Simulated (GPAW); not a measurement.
# ZrC (Fm-3m) in GPAW: further runs, part 2 of 3

GPAW 26.7.0.

## Step 4: Fermi surface, AM05

run.py reads:

```python
import json
import numpy as np
import spglib
from ase import Atoms
from ase.dft.bandgap import bandgap
from ase.io import read, write
from ase.units import GPa
from gpaw import GPAW, PW, setup_paths

setup_paths.insert(0, '.')

atoms = read('ZrC.cif')
cell, positions, numbers = spglib.find_primitive(
    (atoms.cell[:], atoms.get_scaled_positions(), atoms.numbers), symprec=1e-4)
atoms = Atoms(numbers, cell=cell, scaled_positions=positions, pbc=True)

calc = GPAW(mode=PW(680),
            xc='AM05',
            kpts={'size': (5, 5, 5), 'gamma': True},
            occupations={'name': 'fermi-dirac', 'width': 0.01},
            nbands=18,
            convergence={'density': 1e-05, 'energy': 1e-05},
            maxiter=150,
            txt='gpaw.txt')
atoms.calc = calc
energy = atoms.get_potential_energy()
forces = atoms.get_forces()
stress = atoms.get_stress()
calc.write('gs.gpw')
write('result.traj', atoms)
print(f'Energy: {energy:.6f} eV')
print('Forces (eV/A):')
print(forces.round(4))
print('Stress (GPa):', (stress / GPa).round(3))
print('Fermi level:', round(calc.get_fermi_level(), 4), 'eV')
print(f'Gap: {bandgap(calc)[0]:.4f} eV, direct: {bandgap(calc, direct=True)[0]:.4f} eV')

size = (8, 8, 8)
dense = calc.fixed_density(kpts={'size': size, 'gamma': True}, update_fermi_level=True,
                           convergence={'bands': 'CBM+2.0', 'eigenstates': 1e-7}, txt='dense.txt')
ef = dense.get_fermi_level()
index = np.round(dense.get_bz_k_points() * size).astype(int) % size
recip = 2 * np.pi * atoms.cell.reciprocal()
sheets = []
for s, e_kn in enumerate(dense.eigenvalues()):
    for n in range(e_kn.shape[1] - 2):
        if e_kn[:, n].min() < ef < e_kn[:, n].max():
            e = np.empty(size)
            e[tuple(index.T)] = e_kn[dense.get_bz_to_ibz_map(), n] - ef
            de = np.array([(np.roll(e, -1, c) - np.roll(e, 1, c)) * size[c] / 2 for c in range(3)])
            v = np.linalg.norm(np.einsum('vc,cxyz->vxyz', np.linalg.inv(recip), de), axis=0)
            w = np.exp(-(e / 0.1)**2) / (0.1 * np.pi**0.5)
            sheets.append({'spin': s, 'band': n, 'filled': (e < 0).mean(), 'dos': w.mean(), 'bottom': e.min(), 'top': e.max(),
                           'velocity': (w * v).sum() / w.sum() * 1.519267e5, 'slice': e[:, :, 0].round(3).tolist()})
            print(f'spin {s} band {n}: filled share {sheets[-1]["filled"]:.3f}, from {e.min():.3f} to {e.max():.3f} eV,',
                  f'{w.mean():.3f} states/eV, mean velocity {sheets[-1]["velocity"]:.3e} m/s')
print('Fermi level on the dense mesh:', round(ef, 4), 'eV,', len(sheets), 'sheets')
json.dump({'ef': ef, 'sheets': sheets}, open('fermi.json', 'w'))
```

ZrC.cif reads:

```cif
data_ZrC
_cell_length_a 4.73000000
_cell_length_b 4.73000000
_cell_length_c 4.73000000
_cell_angle_alpha 90.00000000
_cell_angle_beta 90.00000000
_cell_angle_gamma 90.00000000
_space_group_name_H-M_alt 'Fm-3m'
_space_group_name_Hall '-F 4 2 3'
_space_group_IT_number 225
loop_
_space_group_symop_operation_xyz
'x,y,z'
'-x,-y,-z'
'-y,x,z'
'y,-x,-z'
'-x,-y,z'
'x,y,-z'
'y,-x,z'
'-y,x,-z'
'x,-y,-z'
'-x,y,z'
'-y,-x,-z'
'y,x,z'
'-x,y,-z'
'x,-y,z'
'y,x,-z'
'-y,-x,z'
'z,x,y'
'-z,-x,-y'
'z,-y,x'
'-z,y,-x'
'z,-x,-y'
'-z,x,y'
'z,y,-x'
'-z,-y,x'
'-z,x,-y'
'z,-x,y'
'-z,-y,-x'
'z,y,x'
'-z,-x,y'
'z,x,-y'
'-z,y,x'
'z,-y,-x'
'y,z,x'
'-y,-z,-x'
'x,z,-y'
'-x,-z,y'
'-y,z,-x'
'y,-z,x'
'-x,z,y'
'x,-z,-y'
'-y,-z,x'
'y,z,-x'
'-x,-z,-y'
'x,z,y'
'y,-z,-x'
'-y,z,x'
'x,-z,y'
'-x,z,-y'
'x,y+1/2,z+1/2'
'-x,-y+1/2,-z+1/2'
'-y,x+1/2,z+1/2'
'y,-x+1/2,-z+1/2'
[... 63 lines left out ...]
'-z+1/2,y,-x+1/2'
'z+1/2,-x,-y+1/2'
'-z+1/2,x,y+1/2'
'z+1/2,y,-x+1/2'
'-z+1/2,-y,x+1/2'
'-z+1/2,x,-y+1/2'
'z+1/2,-x,y+1/2'
'-z+1/2,-y,-x+1/2'
'z+1/2,y,x+1/2'
'-z+1/2,-x,y+1/2'
'z+1/2,x,-y+1/2'
'-z+1/2,y,x+1/2'
'z+1/2,-y,-x+1/2'
'y+1/2,z,x+1/2'
'-y+1/2,-z,-x+1/2'
'x+1/2,z,-y+1/2'
'-x+1/2,-z,y+1/2'
'-y+1/2,z,-x+1/2'
'y+1/2,-z,x+1/2'
'-x+1/2,z,y+1/2'
'x+1/2,-z,-y+1/2'
'-y+1/2,-z,x+1/2'
'y+1/2,z,-x+1/2'
'-x+1/2,-z,-y+1/2'
'x+1/2,z,y+1/2'
'y+1/2,-z,-x+1/2'
'-y+1/2,z,x+1/2'
'x+1/2,-z,y+1/2'
'-x+1/2,z,-y+1/2'
'x+1/2,y+1/2,z'
'-x+1/2,-y+1/2,-z'
'-y+1/2,x+1/2,z'
'y+1/2,-x+1/2,-z'
'-x+1/2,-y+1/2,z'
'x+1/2,y+1/2,-z'
'y+1/2,-x+1/2,z'
'-y+1/2,x+1/2,-z'
'x+1/2,-y+1/2,-z'
'-x+1/2,y+1/2,z'
'-y+1/2,-x+1/2,-z'
'y+1/2,x+1/2,z'
'-x+1/2,y+1/2,-z'
'x+1/2,-y+1/2,z'
'y+1/2,x+1/2,-z'
'-y+1/2,-x+1/2,z'
'z+1/2,x+1/2,y'
'-z+1/2,-x+1/2,-y'
'z+1/2,-y+1/2,x'
'-z+1/2,y+1/2,-x'
'z+1/2,-x+1/2,-y'
'-z+1/2,x+1/2,y'
'z+1/2,y+1/2,-x'
'-z+1/2,-y+1/2,x'
'-z+1/2,x+1/2,-y'
'z+1/2,-x+1/2,y'
'-z+1/2,-y+1/2,-x'
'z+1/2,y+1/2,x'
'-z+1/2,-x+1/2,y'
'z+1/2,x+1/2,-y'
'-z+1/2,y+1/2,x'
'z+1/2,-y+1/2,-x'
'y+1/2,z+1/2,x'
'-y+1/2,-z+1/2,-x'
'x+1/2,z+1/2,-y'
'-x+1/2,-z+1/2,y'
'-y+1/2,z+1/2,-x'
'y+1/2,-z+1/2,x'
'-x+1/2,z+1/2,y'
'x+1/2,-z+1/2,-y'
'-y+1/2,-z+1/2,x'
'y+1/2,z+1/2,-x'
'-x+1/2,-z+1/2,-y'
'x+1/2,z+1/2,y'
'y+1/2,-z+1/2,-x'
'-y+1/2,z+1/2,x'
'x+1/2,-z+1/2,y'
'-x+1/2,z+1/2,-y'
loop_
_atom_site_label
_atom_site_type_symbol
_atom_site_symmetry_multiplicity
_atom_site_Wyckoff_symbol
_atom_site_fract_x
_atom_site_fract_y
_atom_site_fract_z
_atom_site_occupancy
Zr1 Zr 4 b 0.5000000000 0.0000000000 0.0000000000 1
C1 C 4 a 0.0000000000 0.0000000000 0.0000000000 1
```

Potentials or basis: PAW data sets generated in the run's folder for this functional, pw.

On the command line:

```
$ gpaw-setup -f AM05 C Zr
$ OMP_NUM_THREADS=1 python run.py
```

gpaw.txt:

```text
__  _  _
 | _ |_)|_||  |
 |__||  | ||/\| - 26.7.0

Input parameters:
  mode=PW(ecut=680.0),
  convergence={'density': 1e-05, 'energy': 1e-05},
  kpts=MonkhorstPack(size=(5, 5, 5), gamma=True),
  maxiter=150,
  nbands=18,
  occupations=Occupations(name='fermi-dirac', width=0.01),
  xc=XC(name='AM05')

Diagonalizing LCAO Hamiltonian
Converting LCAO to pw mode

               Zr

       C

Atoms  # Å, Bohr magnetons
|   | symbol |        x |        y |        z |    initial magnetic moments |
|---|--------|----------|----------|----------|-----------------------------|
| 0 |     Zr | 2.365000 | 2.365000 | 2.365000 | ( 0.0000,  0.0000,  0.0000) |
| 1 |      C | 0.000000 | 0.000000 | 0.000000 | ( 0.0000,  0.0000,  0.0000) |

Unit cell  # Å
| periodic |        x |        y |        z |  lengths |    angles |
|----------|----------|----------|----------|----------|-----------|
|      yes | 0.000000 | 2.365000 | 2.365000 | 3.344615 | 60.000000 |
|      yes | 2.365000 | 0.000000 | 2.365000 | 3.344615 | 60.000000 |
|      yes | 2.365000 | 2.365000 | 0.000000 | 3.344615 | 60.000000 |

Number of symmetries: 48
Symmetry operations  # r_c * U_cc + t_c -> r_c
|    | kind |            matrix            |
|----|------|------------------------------|
|  0 |  σ   |  1, 0, 0,  1, 0,-1,  1,-1, 0 |
|  1 |  C2  |  1, 0, 0,  1,-1, 0,  1, 0,-1 |
|  2 |  E   |  1, 0, 0,  0, 1, 0,  0, 0, 1 |
|  3 |  σ   |  1, 0, 0,  0, 0, 1,  0, 1, 0 |
|  4 |  C4  |  1, 0,-1,  1, 0, 0,  1,-1, 0 |
|  5 |  S6  |  1, 0,-1,  1,-1, 0,  1, 0, 0 |
|  6 |  σ   |  1, 0,-1,  0, 1,-1,  0, 0,-1 |
|  7 |  C3  |  1, 0,-1,  0, 0,-1,  0, 1,-1 |
|  8 |  S6  |  1,-1, 0,  1, 0, 0,  1, 0,-1 |
|  9 |  C4  |  1,-1, 0,  1, 0,-1,  1, 0, 0 |
| 10 |  C3  |  1,-1, 0,  0,-1, 1,  0,-1, 0 |
| 11 |  σ   |  1,-1, 0,  0,-1, 0,  0,-1, 1 |
| 12 |  σ   |  0, 1, 0,  1, 0, 0,  0, 0, 1 |
| 13 |  C4  |  0, 1, 0,  0, 1,-1, -1, 1, 0 |
| 14 |  C3  |  0, 1, 0,  0, 0, 1,  1, 0, 0 |
| 15 |  S6  |  0, 1, 0, -1, 1, 0,  0, 1,-1 |
| 16 |  C2  |  0, 1,-1,  1, 0,-1,  0, 0,-1 |
| 17 |  σ   |  0, 1,-1,  0, 1, 0, -1, 1, 0 |
| 18 |  S4  |  0, 1,-1,  0, 0,-1,  1, 0,-1 |
| 19 |  C4  |  0, 1,-1, -1, 1, 0,  0, 1, 0 |
| 20 |  C3  |  0, 0, 1,  1, 0, 0,  0, 1, 0 |
| 21 |  σ   |  0, 0, 1,  0, 1, 0,  1, 0, 0 |
| 22 |  S6  |  0, 0, 1,  0,-1, 1, -1, 0, 1 |
| 23 |  C4  |  0, 0, 1, -1, 0, 1,  0,-1, 1 |
| 24 |  S4  |  0, 0,-1,  1, 0,-1,  0, 1,-1 |
| 25 |  C3  |  0, 0,-1,  0, 1,-1,  1, 0,-1 |
| 26 |  C2  |  0, 0,-1,  0,-1, 0, -1, 0, 0 |
| 27 |  S6  |  0, 0,-1, -1, 0, 0,  0,-1, 0 |
| 28 |  S4  |  0,-1, 1,  1,-1, 0,  0,-1, 0 |
| 29 |  C4  |  0,-1, 1,  0, 0, 1, -1, 0, 1 |
| 30 |  C2  |  0,-1, 1,  0,-1, 0,  1,-1, 0 |
| 31 |  σ   |  0,-1, 1, -1, 0, 1,  0, 0, 1 |
| 32 |  C3  |  0,-1, 0,  1,-1, 0,  0,-1, 1 |
| 33 |  S6  |  0,-1, 0,  0, 0,-1, -1, 0, 0 |
[... 112 lines left out ...]
  PPCG
  Converge bands: occupied
  niter=2

density mixing:
  MSR1-Mixer
  Pratt-step length: 0.05
  Maximum mixing coefficient: 0.75
  Old densities: 10
  SVD Regularization: 0.005
  Good broyden scale: 1.0
  Trust region scale: 1.0
  Backstep threshold: 4.0
  History deletion threshold: 6.0
  Fourier metric: weight=20.0, sigma=0.015

occupation numbers:
  Fermi-Dirac:
    width: 0.0100  # eV

poisson solver:
  ecut: 5440.0  # eV

xc functional:
  name: AM05 with 2 nearest neighbor stencil

convergence criteria:
- Maximum integral of absolute [dens]ity change: 1e-05 electrons / valence electron
- Maximum [total energy] change in last 3 cyles: 1e-05 eV / valence electron
- Maximum integral of absolute [eigenst]ate change: 4e-08 eV^2 / valence electron
maximum number of iterations: 150

SCF iterations
|iter     | |      energy | eigst |  dens |
|---------|-|-------------|-------|-------|
|iter:   1| |  -20.666227 | -0.09 |       |
|iter:   2| |  -20.102897 | -1.80 | -0.82 |
|iter:   3| |  -18.949829 | -1.28 | -0.90 |
|iter:   4| |  -18.951901 | -2.79 | -1.54 |
|iter:   5| |  -18.961472 | -2.83 | -1.83 |
|iter:   6| |  -18.957015 | -3.16 | -1.82 |
|iter:   7| |  -18.954334 | -4.00 | -2.21 |
|iter:   8| |  -18.954289 | -6.04 | -3.04 |
|iter:   9| |  -18.954246c| -5.72 | -3.23 |
|iter:  10| |  -18.954244c| -7.97c| -4.50 |
|iter:  11| |  -18.954246c| -7.51c| -4.34 |
|iter:  12| |  -18.954246c| -8.43c| -5.34c|

Converged in 12 steps
Energy contributions relative to reference atoms: (reference = -98812.138914)

Energy contributions:
  Kinetic:           8.713261
  Coulomb:         -11.486609
  Zero:              0.346772
  External:          0.000000
  Xc:              -16.527081
  Entropy:          -0.001176
  Spinorbit:         0.000000
  ----------------------------
  Free energy:     -18.954834
  Extrapolated:    -18.954246

dipole moment: (-9.413884, -9.413884, -9.413884)  # |e|*Ang

Fermi level: 9.987
Eigenvalues  # (at kpt = [0.000, 0.000, 0.000])
| band index |      eig [eV] | occ [0-2] |
|------------|---------------|-----------|
|          0 |       -37.878 |     2.000 |
|          1 |       -15.664 |     2.000 |
|          2 |       -15.664 |     2.000 |
|          3 |       -15.664 |     2.000 |
|          4 |        -1.107 |     2.000 |
|          5 |        11.034 |     0.000 |
|          6 |        11.034 |     0.000 |
|          7 |        11.034 |     0.000 |
|          8 |        11.191 |     0.000 |
|          9 |        11.191 |     0.000 |
|         10 |        11.191 |     0.000 |
|         11 |        12.893 |     0.000 |
|         12 |        12.893 |     0.000 |
|        ... |               |           |
|         17 |        32.162 |     0.000 |

No gap
No difference between direct/indirect transitions

Forces  # eV/Ang
|        x |        y |        z |
|----------|----------|----------|
| -0.00000 |  0.00000 |  0.00000 |  # Zr   0
|  0.00000 | -0.00000 | -0.00000 |  # C    1

Stress tensor  # eV/Ang^3
|        x |        y |        z |
|----------|----------|----------|
| 0.064527 | 0.000000 | 0.000000 |
| 0.000000 | 0.064527 | 0.000000 |
| 0.000000 | 0.000000 | 0.064527 |

# Writing to gs.gpw (mode='')
```

Results:

| Property | Result |
| --- | --- |
| Free energy | -18.9548 eV |
| Pressure | -10.3 GPa |
| Band gap on the k mesh | none (metal or under the smearing width) |

Levels at points of the mesh, in eV from the Fermi level:
```tsv
k point	band 6	band 7	band 8	band 9	band 10	band 11
(0.00, 0.00, 0.00)	1.05	1.05	1.05	1.20	1.20	1.20
```

Caveat: the k mesh is coarse (spacing up to 0.46 Å⁻¹), so the values aren't converged; the cutoff is short for stress and forces, so pressures can be off by a GPa or more.

## Step 5: Density of states, LDA

run.py reads:

```python
import numpy as np
from ase.dft.bandgap import bandgap
from ase.io import read, write
from ase.units import GPa
from gpaw import GPAW, PW, setup_paths

setup_paths.insert(0, '.')

atoms = read('POSCAR')

calc = GPAW(mode=PW(680),
            xc='LDA',
            kpts={'size': (5, 5, 5), 'gamma': True},
            occupations={'name': 'fermi-dirac', 'width': 0.01},
            nbands=18,
            convergence={'density': 1e-05, 'energy': 1e-05},
            maxiter=150,
            txt='gpaw.txt')
atoms.calc = calc
energy = atoms.get_potential_energy()
forces = atoms.get_forces()
stress = atoms.get_stress()
calc.write('gs.gpw')
write('result.traj', atoms)
print(f'Energy: {energy:.6f} eV')
print('Forces (eV/A):')
print(forces.round(4))
print('Stress (GPa):', (stress / GPa).round(3))
print('Fermi level:', round(calc.get_fermi_level(), 4), 'eV')
print(f'Gap: {bandgap(calc)[0]:.4f} eV, direct: {bandgap(calc, direct=True)[0]:.4f} eV')

dense = calc.fixed_density(kpts={'size': (7, 7, 7), 'gamma': True}, update_fermi_level=True,
                           nbands=27, convergence={'bands': 'CBM+6.0', 'eigenstates': 1e-6}, txt='dos.txt')
ef = dense.get_fermi_level()
dos = dense.dos(shift_fermi_level=False)
energies = np.linspace(ef - 14, ef + 6, 401)
spins = [None]
columns = [energies] + [dos.raw_dos(energies, spin=s, width=0.1) for s in spins]
for symbol, l in [('C', 0), ('C', 1), ('Zr', 0), ('Zr', 1), ('Zr', 2)]:
    for s in spins:
        columns.append(sum(dos.raw_pdos(energies, a=a.index, l=l, spin=s, width=0.1)
                           for a in atoms if a.symbol == symbol))
np.savetxt('dos.dat', np.array(columns).T, fmt='%.4f')
print('Fermi level on the dense mesh:', round(ef, 4), 'eV')
```

POSCAR reads:

```
ZrC
1.0
    0.0000000000      2.3650000000      2.3650000000
    2.3650000000      0.0000000000      2.3650000000
    2.3650000000      2.3650000000      0.0000000000
Zr C
1 1
Direct
    0.5000000000      0.5000000000      0.5000000000
    0.0000000000      0.0000000000      0.0000000000
```

On the command line:

```
$ gpaw-setup -f LDA C Zr
$ OMP_NUM_THREADS=1 python run.py
```

Results (log left out):

```
Free energy                          : -20.1483 eV
Pressure                             : -14.0 GPa
Band gap on the k mesh               : none (metal or under the smearing width)
Density of states at the Fermi level : 0.54 states/eV per cell
```

Levels at points of the mesh, in eV from the Fermi level:
```csv
k point,band 4,band 5,band 6,band 7,band 8,band 9,band 10,band 11,band 12,band 13
"(0.00, 0.00, 0.00)",-25.64,-11.00,1.03,1.03,1.03,1.18,1.18,1.18,2.89,2.89
```

States per cell in windows of 1 eV (zero at the Fermi level; states under -8 eV left out):
| from (eV) | total |
| --- | --- |
| -8.0 | 0.00 |
| -7.0 | 0.00 |
| -6.0 | 0.00 |
| -5.0 | 0.41 |
| -4.0 | 1.11 |
| -3.0 | 2.60 |
| -2.0 | 1.27 |
| -1.0 | 0.59 |
| 0.0 | 0.36 |
| 1.0 | 0.63 |
| 2.0 | 0.97 |
| 3.0 | 1.07 |
| 4.0 | 2.10 |
| 5.0 | 1.82 |

Caveat: the k mesh is coarse (spacing up to 0.46 Å⁻¹), so the values aren't converged; the cutoff is short for stress and forces, so pressures can be off by a GPa or more.

(Continued in part 3 of 3.)
